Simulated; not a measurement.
## Varying the input for K

The reference input for the program (plane-wave DFT with PAW):

```yaml
crystal:
  lattice:
    - [-2.2081090471, 2.2081090471, 8.0458679461]
    - [2.2081090471, -2.2081090471, 8.0458679461]
    - [2.2081090471, 2.2081090471, -8.0458679461]
  atoms:
    - { symbol: K, position: [0.25, 0.75, 0.5] }
    - { symbol: K, position: [0.5, 0.5, 0.0] }
basis:
  ecutwfc: 420
kpoints:
  mp_grid: { grid: [6, 6, 6] }
hamiltonian:
  xc: pbe
scf:
  occupations: { method: gaussian, width: 0.1 }
output:
  forces: true
  stress: true
  eigenvalues: true
```

Command:

```bash
dft run input.yaml --threads 1 --pin off --max-ram 1331MiB --backend cpu --events-out ev --progress --plain --runs-dir out
```

The run converges in 7 SCF iterations on 30 irreducible k-points: pressure -0.05 GPa, no gap.

The inputs are trials, many of them unsound on purpose. Their numbers show the effect of the settings and aren't properties of the material. Each trial's input is given as a difference from the reference's; energies are extrapolated to zero smearing where there is one, and pressure is positive in compression. Charged cells sit in a uniform background, and their pressures hang on that convention.

Trial 1:

```diff
 basis:
-  ecutwfc: 420
+  ecutwfc: 500
 hamiltonian:
-  xc: pbe
+  xc: r2scan
 scf:
-  occupations: { method: gaussian, width: 0.1 }
+  occupations: { method: tetrahedron, width: 0.05 }
+  max_iter: 72
```

The run converges in 7 SCF iterations on 30 irreducible k-points: pressure 0.01 GPa, no gap. It warns that the printed bands weren't solved further after the SCF; that the smearing width isn't read; that forces and stress under tetrahedra may miss the energy's slope.

Trial 2:

```diff
+total_charge: 1
 hamiltonian:
+  dispersion: d3bj
 scf:
-  occupations: { method: gaussian, width: 0.1 }
+  occupations: { method: fermi_dirac, width: "3000 K" }
+  algorithm: direct_min
+  max_iter: 94
```

The run converges in 6 SCF iterations on 30 irreducible k-points: pressure 1.16 GPa (with the neutralising background of the charged cell), no gap.

Trial 3 (volume scaled):

```diff
 crystal:
   lattice:
-    - [-2.2081090471, 2.2081090471, 8.0458679461]
-    - [2.2081090471, -2.2081090471, 8.0458679461]
-    - [2.2081090471, 2.2081090471, -8.0458679461]
+    - [-2.481894397, 2.481894397, 9.0434820693]
+    - [2.481894397, -2.481894397, 9.0434820693]
+    - [2.481894397, 2.481894397, -9.0434820693]
 basis:
-  ecutwfc: 420
+  ecutwfc: 190
 kpoints:
-  mp_grid: { grid: [6, 6, 6] }
+  mp_grid: { grid: [4, 4, 4] }
 hamiltonian:
-  xc: pbe
+  xc: b3lyp
 scf:
+  mixing: { algorithm: broyden, beta: 0.06 }
+  initial_density: { chi_scale: 0, normalization: atom }
+  max_iter: 64
```

The run converges in 31 SCF iterations on 13 irreducible k-points: pressure -0.43 GPa (unreliable at so low a cutoff), no gap. It warns that the cutoff lies under the recommended one, 420 eV for these potentials; that the count of filled bands differs between k-points; that the threshold of exact exchange is loose for the stress; that the SCF threshold is loose for the stress.

Trial 4:

```diff
 scf:
-  occupations: { method: gaussian, width: 0.1 }
+  occupations: { method: gaussian }
```

The run converges in 7 SCF iterations on 30 irreducible k-points: the reference's energy to 0.01 meV per atom, pressure -0.05 GPa, no gap.

Trial 5 (atoms moved):

```diff
 crystal:
   atoms:
-    - { symbol: K, position: [0.25, 0.75, 0.5] }
-    - { symbol: K, position: [0.5, 0.5, 0.0] }
+    - { symbol: K, position: [0.2438971736, 0.7316614037, 0.4633944289] }
+    - { symbol: K, position: [0.4975417459, 0.5116891602, 0.0040653567] }
```

The run converges in 7 SCF iterations on 112 irreducible k-points: energy 0.49 meV per atom above the reference, pressure -0.05 GPa, largest force 0.028 eV/Å, no gap.

Trial 6:

```diff
 hamiltonian:
-  xc: pbe
+  xc: pw92
 scf:
-  occupations: { method: gaussian, width: 0.1 }
+  occupations: { method: gaussian, width: "0.02 Ry" }
```

The run converges in 6 SCF iterations on 30 irreducible k-points: pressure -0.43 GPa, no gap.

Timing: 7 timed runs behind this (inputs of 2 atoms) needed 2.8 to 32 s of wall time each (median 9.4 s), on one thread (processor not recorded). Of these: PBE single point (3 runs), 2.8 to 9.4 s each; PBE+D3(BJ) single point, 9.4 s; r2SCAN single point, 9.5 s; B3LYP single point, 32 s. Each time covers all that its run computed. The program was a development build.
